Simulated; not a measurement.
Crystal: NbRu.

```
Ru Nb
1.0
     3.00000    0.00000    0.00000
     0.00000    3.00000    0.00000
     0.00000    0.00000    3.38000
Ru Nb
1 1
Direct
  0.50000 0.50000 0.50000
  0.00000 0.00000 0.00000
```

- Program: an electronic-structure code
- Task: relaxation of cell and atoms
- Functional: PBEsol
- Potentials or basis: all-electron LAPW, scalar-relativistic
- Basis error allowed: 0.001 eV/atom
- k mesh: 9 × 9 × 8
- Occupations: fermi-dirac, width 0.05 eV
- Spin: no spin polarisation

At the start: volume 15.21 Å³/atom.

Q: Where does the relaxation end?

A: Over 5 steps the energy falls by 5.2 meV/atom and the volume is 15.48 Å³/atom (+1.8 %); space group P4/mmm (No. 123, to 0.05 Å).

Step by step:
```
step  energy change (eV)  largest force (eV/Å)  volume (Å³)
   1              0.0000                0.0000        30.42
   2             -0.0103                0.0000        30.99
   3             -0.0104                0.0000        30.96
   4             -0.0104                0.0000        30.96
   5             -0.0104                0.0000        30.96
```

Final structure:
```xyz
2
Lattice="3.0351 0.0000 0.0000 0.0000 3.0351 0.0000 0.0000 0.0000 3.3606" Properties=species:S:1:pos:R:3 pbc="T T T"
Ru    1.5176    1.5176    1.6803
Nb    0.0000    0.0000    0.0000
```

The PBEsol cell relaxation behind this (2 atoms in its input) took 36 s on one thread of AMD EPYC 9R45 (Zen 5), with a peak memory of 0.49 GiB. Launch command: `dft run input.yaml --threads 1 --pin off --max-ram 3072MiB --backend cpu --events-out ev --progress --plain --runs-dir out`. The host was shared, and the program was a development build.
